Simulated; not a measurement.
# What a change of settings does to a run on TiGa

Structure from Materials Project entry mp-2767 (possibly hypothetical). The listed cell was then made from it by scaling, straining or moving an atom.

First run: DFT, r2SCAN, all-electron LAPW, scalar-relativistic.

Command: `dft run input.yaml --threads 1 --pin off --max-ram 2048MiB --backend cpu --events-out ev --progress --plain --runs-dir out` The run took about 170 s on 1 thread of a shared machine.

```yaml
crystal:
  lattice:
    - [2.8327539677, 0.0, 0.0]
    - [0.0, 2.8327539677, 0.0]
    - [0.0, 0.0, 4.0049056697]
  atoms:
    - { symbol: Ti, position: [0.5, 0.5, 0.5] }
    - { symbol: Ga, position: [0.0, 0.0, 0.0] }
kpoints:
  mp_grid: { grid: [12, 12, 8] }
scf:
  occupations: { method: fermi_dirac, width: 0.05 }
hamiltonian:
  xc: r2scan
  pseudopotentials: { kind: all_electron, lapw: { basis_error: 0.001 } }
output:
  forces: true
  stress: true
relax:
  f_tol: 0.005
  max_steps: 80
  cell: {}
```

Result: converged; relaxed volume 15.438 Å³/atom; 28 SCF iterations in all.

Spin polarisation is left out, and whether a magnetic state lies lower isn't shown here.

A second input differs as follows:

```diff
@@ -1,7 +1,7 @@
 crystal:
   lattice:
-    - [2.8327539677, 0.0, 0.0]
-    - [0.0, 2.8327539677, 0.0]
-    - [0.0, 0.0, 4.0049056697]
+    - [1.98292778, 0.0, 0.0]
+    - [0.0, 1.98292778, 0.0]
+    - [0.0, 0.0, 2.80343397]
   atoms:
     - { symbol: Ti, position: [0.5, 0.5, 0.5] }
@@ -11,4 +11,5 @@
 scf:
   occupations: { method: fermi_dirac, width: 0.05 }
+  max_iter: 50
 hamiltonian:
   xc: r2scan
```

Q: Does the change harm the result?

A: Not here: the run converged; energy at zero smearing -0.1 meV/atom from the first run; relaxed volume 15.437 Å³/atom; 84 SCF iterations in all, so the odd setting did no harm in this case.
